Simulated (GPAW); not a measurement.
# CuO (Tenorite) (C2/c) in GPAW: further runs

The runs below take CuO (Tenorite) through band structure, equation of state, with PBEsol, LDA.

Everything below comes from runs of GPAW 26.7.0. Logs are shortened: lines on timing, memory, paths and dates and some standing lists are left out, and cuts for length are marked. The log counts tension as positive stress, the text compression.

### Step 1. Starting point

Symmetry: C2/c, No. 15, monoclinic system. The conventional cell has a = 4.684 Å, b = 3.423 Å, c = 5.129 Å, α = 90.00°, β = 99.54°, γ = 90.00°. Cu (site symmetry -1) is surrounded by 4 O at 1.95 to 1.96 Å. O (site symmetry 2) has 4 Cu at 1.95 to 1.96 Å as nearest neighbours.

### Step 2. Band structure, PBEsol

The input, run.py:

```python
from ase import Atoms
from ase.dft.bandgap import bandgap
from ase.io import write
from ase.units import GPa
from gpaw import GPAW, PW, setup_paths

setup_paths.insert(0, '.')

atoms = Atoms(['Cu', 'Cu', 'O', 'O'],
              cell=[[2.34185, -1.7113, 0.0],
                    [2.34185, 1.7113, 0.0],
                    [-0.8500274268, 0.0, 5.0578693947]],
              scaled_positions=[[0.5, 0.0, 0.5],
                                [0.0, 0.5, 0.0],
                                [0.4184, 0.5816, 0.75],
                                [0.5816, 0.4184, 0.25]],
              pbc=True)

calc = GPAW(mode=PW(800),
            xc='PBEsol',
            kpts={'size': (6, 6, 4), 'gamma': True},
            occupations={'name': 'fermi-dirac', 'width': 0.05},
            nbands=33,
            convergence={'density': 1e-05, 'energy': 1e-05},
            maxiter=150,
            txt='gpaw.txt')
atoms.calc = calc
energy = atoms.get_potential_energy()
forces = atoms.get_forces()
stress = atoms.get_stress()
calc.write('gs.gpw')
write('result.traj', atoms)
print(f'Energy: {energy:.6f} eV')
print('Forces (eV/A):')
print(forces.round(4))
print('Stress (GPa):', (stress / GPa).round(3))
print('Fermi level:', round(calc.get_fermi_level(), 4), 'eV')
print(f'Gap: {bandgap(calc)[0]:.4f} eV, direct: {bandgap(calc, direct=True)[0]:.4f} eV')

path = atoms.cell.bandpath('GYFLI,I1ZF1,YX1,XGN,MG', npoints=100, eps=1e-4)
bs_calc = calc.fixed_density(kpts=path, symmetry='off', nbands=47,
                             convergence={'bands': 'CBM+6.0', 'eigenstates': 1e-6}, txt='bands.txt')
bs = bs_calc.band_structure()
bs.write('bs.json')
print(f'Gap on the path: {bandgap(bs_calc)[0]:.4f} eV')
```

Potentials or basis: PAW data sets generated in the run's folder for this functional, pw.

Command:

```bash
$ gpaw-setup -f PBEsol Cu O
$ OMP_NUM_THREADS=1 python run.py
```

gpaw.txt:

```text
__  _  _
 | _ |_)|_||  |
 |__||  | ||/\| - 26.7.0

Input parameters:
  mode=PW(ecut=800.0),
  convergence={'density': 1e-05, 'energy': 1e-05},
  kpts=MonkhorstPack(size=(6, 6, 4), gamma=True),
  maxiter=150,
  nbands=33,
  occupations=Occupations(name='fermi-dirac', width=0.05),
  xc=XC(name='PBEsol')

Diagonalizing LCAO Hamiltonian
Converting LCAO to pw mode

          O

       Cu
           O
         Cu

Atoms  # Å, Bohr magnetons
|   | symbol |        x |         y |        z |    initial magnetic moments |
|---|--------|----------|-----------|----------|-----------------------------|
| 0 |     Cu | 0.745911 | -0.855650 | 2.528935 | ( 0.0000,  0.0000,  0.0000) |
| 1 |     Cu | 1.170925 |  0.855650 | 0.000000 | ( 0.0000,  0.0000,  0.0000) |
| 2 |      O | 1.704329 |  0.279284 | 3.793402 | ( 0.0000,  0.0000,  0.0000) |
| 3 |      O | 2.129343 | -0.279284 | 1.264467 | ( 0.0000,  0.0000,  0.0000) |

Unit cell  # Å
| periodic |         x |         y |        z |  lengths |    angles |
|----------|-----------|-----------|----------|----------|-----------|
|      yes |  2.341850 | -1.711300 | 0.000000 | 2.900484 | 97.690119 |
|      yes |  2.341850 |  1.711300 | 0.000000 | 2.900484 | 97.690119 |
|      yes | -0.850027 |  0.000000 | 5.057869 | 5.128800 | 72.314715 |

Number of symmetries: 2
Symmetry operations  # r_c * U_cc + t_c -> r_c
|   | kind |            matrix            |
|---|------|------------------------------|
| 0 |  E   |  1, 0, 0,  0, 1, 0,  0, 0, 1 |
| 1 |  i   | -1, 0, 0,  0,-1, 0,  0, 0,-1 |

BZ-sampling:
  Number of BZ points: 144
  Number of IBZ points: 76

  Monkhorst-Pack size: [6, 6, 4]
  Monkhorst-Pack shift: [0.08333333333333333, 0.08333333333333333, 0.125]

K-points  # in reciprocal-cell coordinates
|     |                                coordinates |     weight |
|-----|--------------------------------------------|------------|
|   0 | (  0.00000000,   0.00000000,   0.00000000) | 0.00694444 |
|   1 | (  0.00000000,   0.00000000,   0.25000000) | 0.01388889 |
|   2 | (  0.00000000,   0.00000000,   0.50000000) | 0.00694444 |
|   3 | (  0.00000000,   0.16666667,  -0.25000000) | 0.01388889 |
|   4 | (  0.00000000,   0.16666667,   0.00000000) | 0.01388889 |
|   5 | (  0.00000000,   0.16666667,   0.25000000) | 0.01388889 |
|   6 | (  0.00000000,   0.16666667,   0.50000000) | 0.01388889 |
|   7 | (  0.00000000,   0.33333333,  -0.25000000) | 0.01388889 |
|   8 | (  0.00000000,   0.33333333,   0.00000000) | 0.01388889 |
|   9 | (  0.00000000,   0.33333333,   0.25000000) | 0.01388889 |
| ... |                                            |            |
|  75 | (  0.50000000,   0.50000000,   0.50000000) | 0.00694444 |

Plane wave coefficients: 2100
Cutoff: 800.0 eV

Spin-components: 1 (collinear spins)
Bands:           33
Projectors:      22
Spin-degeneracy: 2
Datatype:        complex128

Parallelization:
  kpt:    1
  domain: 1
  band:   1

Density:
  Valence electrons: 34.0
  Components: 1
  Grid points: [20 20 35]
  Charge: 0.0  # |e|

Potential:
  Grid points: [20 20 35]

species:
  Cu:
    name:    Copper
    Z:       29.0
    valence: 11
    core:    18
    charge:  0.0  # [|e|]
    compensation charges:
      type: gauss
      rc: 0.33  # [Å]
      lmax: 2
    cutoffs:
      filter: 2.06  # [Å]
      core: 2.43  # [Å]
    projectors
    | kind |    occ | energy [eV] | rcut [Å] |
    |------|--------|-------------|----------|
    |   4s |  1.000 |      -4.607 |    1.164 |
    |   4p |  0.000 |      -0.637 |    1.164 |
    |   3d | 10.000 |      -5.060 |    1.058 |
    |    s |        |      22.604 |    1.164 |
    |    p |        |      26.574 |    1.164 |
    |    d |        |      22.151 |    1.058 |

    Using partial waves for Cu as LCAO basis

  O:
    name:    Oxygen
    Z:       8.0
    valence: 6
    core:    2
    charge:  0.0  # [|e|]
    compensation charges:
      type: gauss
      rc: 0.21  # [Å]
      lmax: 2
    cutoffs:
      filter: 1.17  # [Å]
      core: 0.83  # [Å]
    projectors
    | kind |    occ | energy [eV] | rcut [Å] |
    |------|--------|-------------|----------|
    |   2s |  2.000 |     -23.808 |    0.688 |
    |   2p |  4.000 |      -8.972 |    0.598 |
    |    s |        |       3.404 |    0.688 |
    |    p |        |      18.239 |    0.598 |
    |    d |        |       0.000 |    0.619 |

    Using partial waves for O as LCAO basis

Reference energy: -94036.894853  # eV

eigensolver:
  PPCG
  Converge bands: occupied
  niter=2

density mixing:
  MSR1-Mixer
  Pratt-step length: 0.05
  Maximum mixing coefficient: 0.75
  Old densities: 10
  SVD Regularization: 0.005
  Good broyden scale: 1.0
  Trust region scale: 1.0
  Backstep threshold: 4.0
  History deletion threshold: 6.0
  Fourier metric: weight=20.0, sigma=0.015

occupation numbers:
  Fermi-Dirac:
    width: 0.0500  # eV

poisson solver:
  ecut: 6400.0  # eV

xc functional:
  name: PBEsol with 2 nearest neighbor stencil

convergence criteria:
- Maximum integral of absolute [dens]ity change: 1e-05 electrons / valence electron
- Maximum [total energy] change in last 3 cyles: 1e-05 eV / valence electron
- Maximum integral of absolute [eigenst]ate change: 4e-08 eV^2 / valence electron
maximum number of iterations: 150

SCF iterations
|iter     | |      energy | eigst |  dens |
|---------|-|-------------|-------|-------|
|iter:   1| |  -27.460882 | +0.21 |       |
|iter:   2| |  -24.988109 | -1.85 | -0.90 |
|iter:   3| |  -21.627690 | -1.25 | -1.00 |
|iter:   4| |  -21.582183 | -3.44 | -1.60 |
|iter:   5| |  -21.723288 | -2.90 | -1.73 |
|iter:   6| |  -21.539912 | -2.96 | -1.55 |
|iter:   7| |  -21.536163 | -3.92 | -2.43 |
|iter:   8| |  -21.536081 | -5.77 | -2.94 |
|iter:   9| |  -21.536078c| -5.97 | -3.22 |
|iter:  10| |  -21.536080c| -7.36 | -4.00 |
|iter:  11| |  -21.536080c| -8.37c| -4.57 |
|iter:  12| |  -21.536080c| -8.78c| -5.29c|

Converged in 12 steps
Energy contributions relative to reference atoms: (reference = -94036.894853)

Energy contributions:
  Kinetic:          -5.057909
  Coulomb:          -1.265698
  Zero:              0.639251
  External:          0.000000
  Xc:              -15.841537
  Entropy:          -0.020373
  Spinorbit:         0.000000
  ----------------------------
  Free energy:     -21.546266
  Extrapolated:    -21.536080

dipole moment: (-8.337058, 0.000000, -10.999309)  # |e|*Ang

Fermi level: 6.364
Eigenvalues  # (at kpt = [0.000, 0.000, 0.000])
| band index |      eig [eV] | occ [0-2] |
|------------|---------------|-----------|
|          0 |       -13.488 |     2.000 |
|        ... |               |           |
|          8 |         3.289 |     2.000 |
|          9 |         3.393 |     2.000 |
|         10 |         3.697 |     2.000 |
|         11 |         3.750 |     2.000 |
|         12 |         3.975 |     2.000 |
|         13 |         4.152 |     2.000 |
[... 8 lines left out ...]
|         22 |        21.921 |     0.000 |
|         23 |        22.652 |     0.000 |
|        ... |               |           |
|         32 |        29.789 |     0.000 |

No gap
No difference between direct/indirect transitions

Forces  # eV/Ang
|        x |        y |        z |
|----------|----------|----------|
|  0.00000 |  0.00000 |  0.00000 |  # Cu   0
|  0.00000 |  0.00000 |  0.00000 |  # Cu   1
| -0.00000 | -0.29028 | -0.00005 |  # O    2
|  0.00000 |  0.29028 |  0.00005 |  # O    3

Stress tensor  # eV/Ang^3
|        x |         y |         z |
|----------|-----------|-----------|
| 0.001965 |  0.000000 |  0.006075 |
| 0.000000 | -0.008260 | -0.000000 |
| 0.006075 | -0.000000 |  0.007864 |

# Writing to gs.gpw (mode='')
```

It took 2.5 min on 1 thread of Arm Neoverse V2, shared host; peak memory 0.51 GiB.

Results:

- Free energy: -21.5463 eV
- Pressure: -0.1 GPa
- Largest force: 0.290 eV/Å
- Band gap along the path: none (metal or under the smearing width)

Forces in eV/Å, atoms in the order of the input:
```
Cu   0.000  0.000  0.000
Cu   0.000  0.000  0.000
O    0.000 -0.290  0.000
O    0.000  0.290  0.000
```

Stress tensor (GPa, compression positive):
```
-0.31  0.00 -0.97
 0.00  1.32  0.00
-0.97  0.00 -1.26
```

Levels at the corners of the path, in eV from the Fermi level:
| point | band 14 | band 15 | band 16 | band 17 | band 18 | band 19 | band 20 |
| --- | --- | --- | --- | --- | --- | --- | --- |
| Γ | -2.21 | -2.15 | -1.64 | 0.22 | 0.96 | 1.67 | 5.91 |
| Y | -2.12 | -1.67 | -1.20 | -0.65 | 1.08 | 3.23 | 7.01 |
| F | -1.83 | -1.34 | -1.32 | -0.66 | 0.18 | 4.14 | 6.07 |
| L | -1.65 | -1.30 | -1.30 | -0.43 | -0.43 | 5.12 | 5.12 |
| I | -1.80 | -1.48 | -1.48 | -0.29 | -0.29 | 5.77 | 5.77 |
| I1 | -1.80 | -1.48 | -1.48 | -0.29 | -0.29 | 5.77 | 5.77 |
| Z | -2.21 | -1.50 | -1.50 | 0.25 | 0.25 | 3.89 | 3.89 |
| F1 | -1.83 | -1.34 | -1.32 | -0.66 | 0.18 | 4.14 | 6.07 |
| Y | -2.12 | -1.67 | -1.20 | -0.65 | 1.08 | 3.23 | 7.01 |
| X1 | -2.00 | -1.39 | -1.34 | -1.30 | 0.90 | 4.78 | 7.11 |
| X | -2.00 | -1.39 | -1.34 | -1.30 | 0.90 | 4.78 | 7.11 |
| Γ | -2.21 | -2.15 | -1.64 | 0.22 | 0.96 | 1.67 | 5.91 |
| N | -1.59 | -1.50 | -1.40 | 0.00 | 0.26 | 4.76 | 6.22 |
| M | -2.14 | -1.72 | -1.59 | -0.08 | 0.76 | 5.02 | 6.49 |
| Γ | -2.21 | -2.15 | -1.64 | 0.22 | 0.96 | 1.67 | 5.91 |

Caveat: the k mesh is coarse (spacing up to 0.38 Å⁻¹), so the values aren't converged; with this Cu data set, volumes or pressures lay over 1.5 % or 2 GPa off other programs in two to four cells of ten; the run has no spin polarisation; semilocal functionals often make such compounds metallic where correlation or magnetic order opens a gap, which also shifts bond lengths.

### Step 3. Band structure, LDA

run.py, as its differences from that of step 2:

```diff
@@ -4,5 +4,3 @@
 from ase.units import GPa
-from gpaw import GPAW, PW, setup_paths
-
-setup_paths.insert(0, '.')
+from gpaw import GPAW, PW
 
@@ -19,3 +17,3 @@
 calc = GPAW(mode=PW(800),
-            xc='PBEsol',
+            xc='LDA',
             kpts={'size': (6, 6, 4), 'gamma': True},
```

Potentials or basis: the program's PAW data sets (release 1.2.1) made for this functional, pw.

Command:

```bash
$ OMP_NUM_THREADS=1 python run.py
```

Run time: 2.5 min. Hardware: 1 thread of Arm Neoverse V2, shared host; peak memory 0.51 GiB.

The run converged. Its results:

```
Free energy             : -23.5018 eV
Pressure                : -8.1 GPa
Largest force           : 0.431 eV/Å
Band gap along the path : none (metal or under the smearing width)
```

Forces on the atoms (eV/Å):
```
Cu   0.000  0.000  0.000
Cu   0.000  0.000  0.000
O    0.000 -0.431  0.000
O    0.000  0.431  0.000
```

Stress tensor (GPa, compression positive):
```
 -8.84   0.00  -0.04
  0.00  -4.85   0.00
 -0.04   0.00 -10.48
```

Levels at the corners of the path, in eV from the Fermi level:
| point | band 13 | band 14 | band 15 | band 16 | band 17 | band 18 | band 19 | band 20 |
| --- | --- | --- | --- | --- | --- | --- | --- | --- |
| Γ | -2.40 | -2.22 | -2.16 | -1.64 | 0.23 | 0.95 | 1.73 | 5.99 |
| Y | -2.13 | -2.13 | -1.69 | -1.21 | -0.65 | 1.07 | 3.26 | 6.95 |
| F | -1.89 | -1.83 | -1.33 | -1.32 | -0.66 | 0.18 | 4.16 | 6.06 |
| L | -1.64 | -1.64 | -1.29 | -1.29 | -0.43 | -0.43 | 5.13 | 5.13 |
| I | -1.79 | -1.79 | -1.48 | -1.48 | -0.30 | -0.30 | 5.77 | 5.77 |
| I1 | -1.79 | -1.79 | -1.48 | -1.48 | -0.30 | -0.30 | 5.77 | 5.77 |
| Z | -2.20 | -2.20 | -1.49 | -1.49 | 0.24 | 0.24 | 3.93 | 3.93 |
| F1 | -1.89 | -1.83 | -1.33 | -1.32 | -0.66 | 0.18 | 4.16 | 6.06 |
| Y | -2.13 | -2.13 | -1.69 | -1.21 | -0.65 | 1.07 | 3.26 | 6.95 |
| X1 | -2.07 | -1.99 | -1.39 | -1.34 | -1.30 | 0.89 | 4.80 | 7.09 |
| X | -2.07 | -1.99 | -1.39 | -1.34 | -1.30 | 0.89 | 4.80 | 7.09 |
| Γ | -2.40 | -2.22 | -2.16 | -1.64 | 0.23 | 0.95 | 1.73 | 5.99 |
| N | -2.03 | -1.58 | -1.49 | -1.40 | 0.00 | 0.26 | 4.75 | 6.24 |
| M | -2.19 | -2.14 | -1.73 | -1.59 | -0.09 | 0.76 | 5.04 | 6.45 |
| Γ | -2.40 | -2.22 | -2.16 | -1.64 | 0.23 | 0.95 | 1.73 | 5.99 |

Caveat: the k mesh is coarse (spacing up to 0.38 Å⁻¹), so the values aren't converged; with this Cu data set, volumes or pressures lay over 1.5 % or 2 GPa off other programs in two to four cells of ten; the run has no spin polarisation; semilocal functionals often make such compounds metallic where correlation or magnetic order opens a gap, which also shifts bond lengths.

### Step 4. Equation of state, LDA

The input, run.py:

```python
from ase import Atoms
from ase.eos import EquationOfState
from ase.io import Trajectory
from ase.units import GPa
from gpaw import GPAW, PW

atoms = Atoms(['Cu', 'Cu', 'O', 'O'],
              cell=[[2.34185, -1.7113, 0.0],
                    [2.34185, 1.7113, 0.0],
                    [-0.8500274268, 0.0, 5.0578693947]],
              scaled_positions=[[0.5, 0.0, 0.5],
                                [0.0, 0.5, 0.0],
                                [0.4184, 0.5816, 0.75],
                                [0.5816, 0.4184, 0.25]],
              pbc=True)

traj = Trajectory('eos.traj', 'w')
volumes, energies = [], []
for x in [0.94, 0.96, 0.98, 1.0, 1.02, 1.04, 1.06]:
    a = atoms.copy()
    a.set_cell(atoms.cell * x**(1 / 3), scale_atoms=True)
    calc = GPAW(mode=PW(800),
                xc='LDA',
                kpts={'size': (6, 6, 4), 'gamma': True},
                occupations={'name': 'fermi-dirac', 'width': 0.05},
                nbands=33,
                convergence={'density': 1e-05, 'energy': 1e-05},
                maxiter=150,
                txt=f'eos-{x:.2f}.txt')
    a.calc = calc
    energies.append(a.get_potential_energy(force_consistent=True))
    volumes.append(a.get_volume())
    p = -a.get_stress()[:3].mean() / GPa
    calc.write(f'eos-{x:.2f}.gpw')
    traj.write(a)
    print(f'{x:.2f} {volumes[-1]:10.4f} A^3 {energies[-1]:14.6f} eV {p:9.3f} GPa', flush=True)

v0, e0, B = EquationOfState(volumes, energies, eos='birchmurnaghan').fit()
print(f'V0 = {v0:.4f} A^3, E0 = {e0:.6f} eV, B0 = {B / GPa:.2f} GPa')
```

Command:

```bash
$ OMP_NUM_THREADS=1 python run.py
```

Wall time 10 min (1 thread of Arm Neoverse V2, shared host); peak memory 0.6 GiB.

It converged, with:

| Quantity | Value |
| --- | --- |
| Equilibrium volume | 9.75 Å³/atom |
| Bulk modulus at fixed shape and positions | 206 GPa |
| Pressure derivative of the bulk modulus | 4.6 |

Energy against volume, from the lowest point:
```
volume (Å³/atom)  energy (meV/atom)
           9.527               3.42
           9.730               0.00
           9.932               2.07
          10.135               9.03
          10.338              20.28
          10.540              35.45
          10.743              54.02
```

Caveat: the k mesh is coarse (spacing up to 0.38 Å⁻¹), so the values aren't converged; with this Cu data set, volumes or pressures lay over 1.5 % or 2 GPa off other programs in two to four cells of ten; the cell was scaled at fixed shape and fractional positions, which overstates the stiffness of a crystal with free parameters, most of all of layers and chains; the run has no spin polarisation.

### Step 5. Summary

```csv
task,level,potentials or basis,band path,band points,pressure (GPa),largest force (eV/Å)
band structure,PBEsol,"PAW data sets generated in the run's folder for this functional, pw","GYFLI,I1ZF1,YX1,XGN,MG",100,-0.1,0.29
band structure,LDA,"the program's PAW data sets (release 1.2.1) made for this functional, pw","GYFLI,I1ZF1,YX1,XGN,MG",100,-8.1,0.43
equation of state,LDA,"the program's PAW data sets (release 1.2.1) made for this functional, pw",-,-,-,-
```

Alike in all rows: no spin polarisation; cell as given; k mesh 6 × 6 × 4; cutoff (eV) 800; smearing fermi-dirac 0.05 eV; the mesh is coarse, so values aren't converged.

Caveats: all runs use coarse meshes; with this Cu data set, volumes or pressures lay over 1.5 % or 2 GPa off other programs in two to four cells of ten; the run has no spin polarisation; semilocal functionals often make such compounds metallic where correlation or magnetic order opens a gap, which also shifts bond lengths (some runs); the cell was scaled at fixed shape and fractional positions, which overstates the stiffness of a crystal with free parameters, most of all of layers and chains (some runs).

Total energies depend on the potentials used, so only differences within one code and one set of settings carry meaning.
